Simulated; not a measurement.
## One run on TlFeSe2 (I-4m2): compressed by 5 % along z at fixed volume; anisotropy by the force theorem

The calculation used an electronic-structure code, DFT, PBE, PAW with the program's default frozen-core files, scalar-relativistic.

Command: `dft run input.yaml --threads 2 --pin off --max-ram 6144MiB --backend cpu --events-out ev --progress --plain --runs-dir out`

```yaml
crystal:
  lattice:
    - [-1.9358190327, 1.9358190327, 6.78477555]
    - [1.9358190327, -1.9358190327, 6.78477555]
    - [1.9358190327, 1.9358190327, -6.78477555]
  atoms:
    - { symbol: Tl, position: [0.0, 0.0, 0.0] }
    - { symbol: Fe, position: [0.25, 0.75, 0.5], spin: 2.9 }
    - { symbol: Se, position: [0.647909, 0.647909, 0.0] }
    - { symbol: Se, position: [0.352091, 0.352091, 0.0] }
magnetization:
  spin_polarized: true
kpoints:
  mp_grid: { grid: [8, 8, 8] }
scf:
  occupations: { method: fermi_dirac, width: 0.05 }
  lower_state_search: "off"
hamiltonian:
  xc: pbe
  pseudopotentials: { kind: paw }
output:
  eigenvalues: false
  eigenstates:
    nscf_kmesh: { grid: [12, 12, 12] }
    top_band: c69
    magnetocrystalline_anisotropy:
      directions: [[0.0, 0.0, 1.0], [1.0, 0.0, 0.0], [0.70710678, 0.70710678, 0.0]]
  write_density: true
  write_potential: true
  elf: true
  volumetric_format: npy
```

The program prints:

```
settings of this run that can trade accuracy for cost: output.eigenvalues: false. Do not mix this run's numbers with those of runs without the same settings; the input reference describes each key
basis.fft_grid_basis auto: the FFT boxes are laid along the combinations [[1, -1, 0], [0, 1, 0], [1, 0, 1]] of the cell's own vectors, 5.475, 7.316 and 3.872 Å long. The dense box has 40×50×27 points. Along the cell's own vectors, as sized, it would have 50×50×50, 2.31 times as many. Of the 8 symmetry operations that the crystal satisfies within crystal.symmetry.tolerance (time reversal apart; of  …
Engine: dft
Pseudopotentials: kind: paw
Pseudopotential: Tl, paw, valence charge 13, recommended cutoff 420 eV (normal), Tl.paw
Pseudopotential: Fe, paw, valence charge 16, recommended cutoff 420 eV (normal), Fe.paw
Pseudopotential: Se, paw, valence charge 16, recommended cutoff 420 eV (normal), Se.paw
Functional definition: PBE
  parameter kappa = 0.804
  parameter beta = 0.06672455060314922
  exchange = pbe_x(kappa = kappa, mu = beta*pi^2/3)
  correlation = pbe_c(beta = beta)
Crystal: 4 atoms, lattice volume = 101.701 Å³
Basis set: ecut = 420 eV, 1995 PW (Γ), FFT grids on a1−a2, a2, a1+a3
Bands: 39, of which v1, the nominal top of the filled ones, is band 31 counted from 1 (30 counted from 0)
Symmetry: 8 space group operations
Space group: I-4m2 (ITA 119), of the structure as read, at distance tolerance 4.7e-5 Å
Magnetic group: BNS 119.315 (UNI 975), of the structure as read, at distance tolerance 4.7e-5 Å
k-points: 59 of 512 (time reversal used)
Non-local potential: Tl, projectors of the file, l = 0: 2, l = 1: 2, l = 2: 2, l = 3: 1
Non-local potential: Fe, projectors of the file, l = 0: 3, l = 1: 2, l = 2: 3, l = 3: 1
Non-local potential: Se, projectors of the file, l = 0: 2, l = 1: 2, l = 2: 3, l = 3: 1
PAW form: soft (Blöchl's): semilocal exchange-correlation on the pseudo side does not see the compensation charge
PAW one-centre angular grid: Tl, 590 points (default); XC on 64 Gauss nodes
PAW one-centre angular grid: Fe, 590 points (default); XC on 64 Gauss nodes
PAW one-centre angular grid: Se, 590 points (default); XC on 64 Gauss nodes
Initial density: superposition of atomic densities (chi_scale 0.1, normalization cell, long waves kept (reshape's long-wave potential 0.21 eV rms))
Starting moments: Σ|m| = 2.9 μB on 1 of 4 sites
Initial wavefunctions: pseudopotential atomic-orbital guess
Functional: x = pbe(κ = 0.804, μ = 0.2195149727645171), c = pbe(β = 0.06672455060314922)
SCF iter   1: F=—  HF=-26865.690121 eV  |F-HF|=—  |Δ(HF+E_count)|=         —  Δρ=1.12e-1 (↑3.46e-2 ↓1.12e-1)  dr2=2.55e1  dr2_m=1.75e0  M=1.649 μB ∫|m|=1.708 μB  β_m=0.30  ethr=3.10e-3  ⟨swp⟩=5.9  Hψ=16642  notcnv=0  defer=4
preconditioner: auto → Kerker (q_TF=auto, 2.505 Å⁻¹)  [metal: Δε(μ)=0.020 eV  Ē_g=11.076 eV  σ=0.050 eV  W_gap=0.10  n_scr=32 (ndim 8)  ℏωp=21.2 eV  f_vac=0.000  D(μ)=3.03/eV (n_scr^D=24)]
spin=Collinear: Kerker preconditioning applied to the charge; magnetization (m = ρ↑ − ρ↓) channel mixes plain (no charge-response kernel on spin).
SCF iter   2: F=—  HF=-26865.757828 eV  |F-HF|=—  |Δ(HF+E_count)|=   6.77e-2  Δρ=9.82e-2 (↑4.32e-2 ↓9.82e-2)  dr2=2.28e1  dr2_m=8.49e-1  M=4.110 μB ∫|m|=4.121 μB  β_m=0.30  ethr=3.10e-3  ⟨swp⟩=3.5  Hψ=10827  notcnv=0  defer=228
SCF iter   3: F=—  HF=-26863.911700 eV  |F-HF|=—  |Δ(HF+E_count)|=    1.85e0  Δρ=3.61e-2 (↑1.24e-2 ↓3.61e-2)  dr2=3.22e0  dr2_m=2.05e-1  M=3.784 μB ∫|m|=3.797 μB  β_m=0.30  ethr=3.10e-3  ⟨swp⟩=3.0  Hψ=10333  notcnv=0  defer=184
Mixer restart at iter 3: flushing history
spin-set hold released at iteration 3 (the charge has settled, or the pull on large starting moments outlasts its swing): the magnetisation degrees of freedom join the quasi-Newton model from the next iteration; the mixer history was flushed
SCF iter   4: F=—  HF=-26863.781176 eV  |F-HF|=—  |Δ(HF+E_count)|=   1.31e-1  Δρ=3.04e-2 (↑1.04e-2 ↓3.04e-2)  dr2=1.92e0  dr2_m=1.50e-1  M=3.005 μB ∫|m|=3.037 μB  β_m=0.25  ethr=3.10e-3  ⟨swp⟩=2.5  Hψ=6985  notcnv=0  defer=212
SCF iter   5: F=—  HF=-26863.656744 eV  |F-HF|=—  |Δ(HF+E_count)|=   1.24e-1  Δρ=1.44e-2 (↑7.36e-3 ↓1.44e-2)  dr2=9.11e-1  dr2_m=3.51e-2  M=3.551 μB ∫|m|=3.569 μB  β_m=0.20  ethr=3.10e-3  ⟨swp⟩=2.0  Hψ=5341  notcnv=0  defer=208
SCF iter   6: F=—  HF=-26863.556284 eV  |F-HF|=—  |Δ(HF+E_count)|=   1.00e-1  Δρ=8.81e-3 (↑4.91e-3 ↓8.81e-3)  dr2=4.34e-1  dr2_m=1.51e-2  M=3.564 μB ∫|m|=3.583 μB  β_m=0.40  ethr=1.49e-3  ⟨swp⟩=2.0  Hψ=6046  notcnv=0  defer=215
SCF iter   7: F=—  HF=-26863.469879 eV  |F-HF|=—  |Δ(HF+E_count)|=   8.64e-2  Δρ=2.20e-3 (↑1.37e-3 ↓2.20e-3)  dr2=5.29e-2  dr2_m=9.49e-4  M=3.630 μB ∫|m|=3.652 μB  β_m=0.49  ethr=7.11e-4  ⟨swp⟩=2.8  Hψ=5964  notcnv=0  defer=218
SCF iter   8: F=—  HF=-26863.462996 eV  |F-HF|=—  |Δ(HF+E_count)|=   6.88e-3  Δρ=2.57e-3 (↑7.77e-4 ↓2.57e-3)  dr2=1.06e-2  dr2_m=1.77e-3  M=3.600 μB ∫|m|=3.625 μB  β_m=0.75  ethr=8.67e-5  ⟨swp⟩=2.0  Hψ=5883  notcnv=0  defer=224
SCF iter   9: F=—  HF=-26863.462255 eV  |F-HF|=—  |Δ(HF+E_count)|=   7.40e-4  Δρ=9.37e-4 (↑3.51e-4 ↓9.37e-4)  dr2=1.46e-3  dr2_m=2.86e-4  M=3.601 μB ∫|m|=3.626 μB  β_m=0.87  ethr=1.73e-5  ⟨swp⟩=1.9  Hψ=5024  notcnv=0  defer=224
SCF iter  10: F=—  HF=-26863.462277 eV  |F-HF|=—  |Δ(HF+E_count)|=   2.13e-5  Δρ=7.59e-4 (↑2.15e-4 ↓7.59e-4)  dr2=1.06e-3  dr2_m=8.58e-5  M=3.620 μB ∫|m|=3.644 μB  β_m=0.85  ethr=2.39e-6  ⟨swp⟩=2.0  Hψ=5570  notcnv=0  defer=224
SCF iter  11: F=—  HF=-26863.462238 eV  |F-HF|=—  |Δ(HF+E_count)|=   3.85e-5  Δρ=2.19e-4 (↑1.02e-4 ↓2.19e-4)  dr2=1.19e-4  dr2_m=4.04e-6  M=3.611 μB ∫|m|=3.635 μB  β_m=0.81  ethr=1.74e-6  ⟨swp⟩=1.0  Hψ=4378  notcnv=0  defer=224
SCF iter  12: F=—  HF=-26863.462234 eV  |F-HF|=—  |Δ(HF+E_count)|=   4.00e-6  Δρ=1.05e-4 (↑3.05e-5 ↓1.05e-4)  dr2=1.48e-5  dr2_m=3.09e-6  M=3.605 μB ∫|m|=3.629 μB  β_m=0.90  ethr=1.96e-7  ⟨swp⟩=2.6  Hψ=7139  notcnv=0  defer=224
SCF iter  13: F=—  HF=-26863.462235 eV  |F-HF|=—  |Δ(HF+E_count)|=   1.36e-6  Δρ=4.23e-5 (↑1.35e-5 ↓4.23e-5)  dr2=2.85e-6  dr2_m=5.06e-7  M=3.606 μB ∫|m|=3.630 μB  β_m=0.95  ethr=2.42e-8  ⟨swp⟩=1.0  Hψ=4402  notcnv=0  defer=224
SCF iter  14: F=—  HF=-26863.462236 eV  |F-HF|=—  |Δ(HF+E_count)|=   4.26e-7  Δρ=4.00e-5 (↑6.94e-6 ↓4.00e-5)  dr2=1.85e-6  dr2_m=3.97e-7  M=3.606 μB ∫|m|=3.631 μB  β_m=0.98  ethr=4.68e-9  ⟨swp⟩=2.1  Hψ=5503  notcnv=0  defer=224
SCF iter  15: F=—  HF=-26863.462236 eV  |F-HF|=—  |Δ(HF+E_count)|=   6.14e-8  Δρ=3.95e-5 (↑5.98e-6 ↓3.95e-5)  dr2=1.93e-6  dr2_m=3.68e-7  M=3.607 μB ∫|m|=3.631 μB  β_m=0.99  ethr=3.04e-9  ⟨swp⟩=1.0  Hψ=4378  notcnv=0  defer=224
SCF iter  16: F=—  HF=-26863.462236 eV  |F-HF|=—  |Δ(HF+E_count)|=   3.49e-8  Δρ=1.72e-5 (↑2.84e-6 ↓1.72e-5)  dr2=3.49e-7  dr2_m=6.79e-8  M=3.607 μB ∫|m|=3.631 μB  β_m=0.99  ethr=3.04e-9  ⟨swp⟩=1.0  Hψ=4381  notcnv=0  defer=224
SCF iter  17: F=-26863.462236 eV  HF=-26863.462236 eV  |F-HF|=9.79e-10  |Δ(HF+E_count)|=   7.87e-9  Δρ=2.39e-6 (↑1.03e-6 ↓2.39e-6)  dr2=2.50e-9  dr2_m=1.75e-9  M=3.606 μB ∫|m|=3.630 μB  ethr=1.64e-10  ⟨swp⟩=7.9  Hψ=14968  notcnv=0
SCF 1 converged in 17 iterations: F = -26863.462236 eV  dr2 = 2.50e-9
  greatest PAW one-centre occupation: 1.003 electrons in one spin orbital (limit 2), on the Fe atom at site 1 (counted from 0), in its partial waves of l = 1
NSCF: frozen V_eff on 163 k-points
Magnetocrystalline anisotropy: 0 of 163 k-points coupled
Magnetocrystalline anisotropy: 64 of 163 k-points coupled
Magnetocrystalline anisotropy: 128 of 163 k-points coupled
Magnetocrystalline anisotropy: 163 of 163 k-points coupled
SCF converged after 17 iterations
Magnetization: 3.6065 μB (32.3032 up, 28.6968 down)
Absolute magnetization: 3.6209 μB (∫|ρ↑−ρ↓|, with the PAW one-centre terms)
Spin contamination: 0.1149 ħ² per cell (⟨S²⟩ above its minimum at these occupations)
Per-site moments (μB) at R_I (Å): [(0.03643437164105307, 1.4002582979906495), (2.9161695448421705, 0.9819347306391807), (0.08550921415713775, 0.9819347306391807), (0.08550921415713794, 0.9819347306391807)]
Free energy (F): -26863.462236 eV
Harris-Foulkes:  -26863.462236 eV  (|F-HF|=9.79e-10)
Internal energy: -26863.419487 eV  (E = F + TS)
E sigma→0 (E₀):  -26863.440862 eV
Entropy (-TS):   -0.042749 eV (-10.687 meV/atom)
Fermi energy:    8.312382 eV
--- Per-component energies (eV) ---
  E_band       = -1149.840368
  E_kinetic    = 912.642298
  E_local      = -9403.291533  (includes V_loc(G=0)·N_el)
  E_nonlocal   = -648.690741
  E_hartree    = 4305.637263
  E_xc         = -554.214528
  E_vxc        = -486.157525  (∫ρ·V_xc dr)
  E_paw        = -15354.414993  (= ΣΔE_a)
  E_vpaw       = -135.617614  (= ΣTr[D̂ρ^β])
  E_aug_tail   = -0.000214  (compensation charges beyond the density's cutoff)
  E_ewald      = -6121.087041
  E_smearing   = -0.042749  (= −TS)
  E_closure    = -0.000000  (closes the sum)
  Σ components = -26863.462236   (vs F -26863.462236, Δ=0.00e0)
--- Band table (eV; the first three rows and the last of 118) ---
  k-point 0 ↑: bands = ["-80.8211", "-46.9331", "-46.9331", "-46.7386", "-39.0361", "-39.0353", "-39.0351", "-39.0351", "-39.0249", "-39.0248", "-39.0095", "-39.0094", "-39.0084", "-39.0084", "-5.0781", "-4.2542", "-2.7913", "-2.6798", "-2.5958", "-2.5958", "-2.5720", "1.7494", "4.2257", "4.2574", "4.2574", "4.9441", "5.3766", "6.3443", "6.9222", "6.9222", "8.3791", "8.5256", "8.5256", "10.9501",  …
  k-point 1 ↑: bands = ["-80.8211", "-46.9333", "-46.9333", "-46.7385", "-39.0361", "-39.0354", "-39.0352", "-39.0350", "-39.0249", "-39.0248", "-39.0094", "-39.0093", "-39.0084", "-39.0084", "-4.9378", "-4.2328", "-2.7521", "-2.6590", "-2.6079", "-2.5923", "-2.5667", "1.9434", "4.0494", "4.2434", "4.3249", "4.9048", "5.2478", "6.0162", "6.3870", "6.7623", "7.9246", "8.5359", "9.0007", "11.7009",  …
  k-point 2 ↑: bands = ["-80.8211", "-46.9336", "-46.9336", "-46.7385", "-39.0359", "-39.0355", "-39.0354", "-39.0350", "-39.0250", "-39.0249", "-39.0092", "-39.0091", "-39.0086", "-39.0084", "-4.5975", "-4.1551", "-2.6521", "-2.6394", "-2.6340", "-2.6059", "-2.5483", "2.3729", "3.9710", "4.2375", "4.5598", "4.6559", "5.0939", "5.6382", "5.7588", "6.5866", "6.8973", "8.2383", "8.4035", "12.1430",  …
  k-point 58 ↓: bands = ["-77.4633", "-43.5868", "-43.5868", "-43.5844", "-39.0230", "-39.0218", "-39.0211", "-39.0211", "-39.0061", "-39.0059", "-38.9832", "-38.9832", "-38.9826", "-38.9826", "-4.7360", "-4.3312", "-2.7791", "-2.6673", "-2.5859", "-2.5859", "-2.5597", "2.1194", "4.8455", "5.5059", "5.5059", "6.7751", "7.1446", "7.1446", "8.4044", "8.5063", "9.7752", "10.3472", "10.3472", "10.4945 …
settings of this run that can trade accuracy for cost: output.eigenvalues: false. Do not mix this run's numbers with those of runs without the same settings; the input reference describes each key
```

magnetocrystalline_anisotropy.tsv:

```
# direction_x	direction_y	direction_z	energy_mev	energy_tetrahedra_mev	beyond_first_order_mev	atom_0_mev	atom_1_mev	atom_2_mev	atom_3_mev	spread_mev	spread_tetrahedra_mev	orbital_0_along_direction_mub	orbital_1_along_direction_mub	orbital_2_along_direction_mub	orbital_3_along_direction_mub
# format = dft-magnetocrystalline-anisotropy/3
# nscf_kmesh_grid = 12 12 12
# nscf_kmesh_shift = 0 0 0
# n_bands = 100
# occupation_method = fermi_dirac
# smearing_width_ev = 0.05
# xc_rung = gga
# a1_ang = -1.9358 1.9358 6.7848
# a2_ang = 1.9358 -1.9358 6.7848
# a3_ang = 1.9358 1.9358 -6.7848
# atom = 0 Tl 0 0 0
# atom = 1 Fe 0.25 0.75 0.5
# atom = 2 Se 0.64791 0.64791 0
# atom = 3 Se 0.35209 0.35209 0
# kernel_functional = own
# kernel_scale = 1.0293
# goldstone_residual = 0.013023
# bands_end_over_fermi_ev = 37.65
# easy_direction_run = 1
# easy_direction_tetrahedra = 1
0	0	1	0	0	0.0064336	0	0	0	0	0	0	-0.0039892	0.11168	-0.010049	-0.010049
1	0	0	-0.65519	-0.96993	0.003106	0.065237	-0.83345	-0.087776	0.31412	0.56703	0.87595	-0.0026372	0.17099	-0.011377	-0.01099
0.70711	0.70711	0	-0.64823	-0.77097	0.003456	0.073921	-0.84072	0.11834	0.11834	0.56819	1.0943	-0.0026228	0.17118	-0.011133	-0.011133
```

Site moments (μB): Tl1 0.04, Fe2 2.92, Se3 0.09, Se4 0.09. Cell moment 3.61 μB.

The magnetic group in the log treats spin as a scalar label, without spin–orbit coupling.

The runs typed with the search for lower states off end where their start leads. These are results for the start and cell typed. The real compound can order otherwise, in a larger cell, or not at all, since semilocal functionals at zero temperature often overstate magnetism.

It took 4.4 min on 2 threads of AMD EPYC 7R13 Processor (Zen 3), on a shared host, peak memory 1.8 GiB.
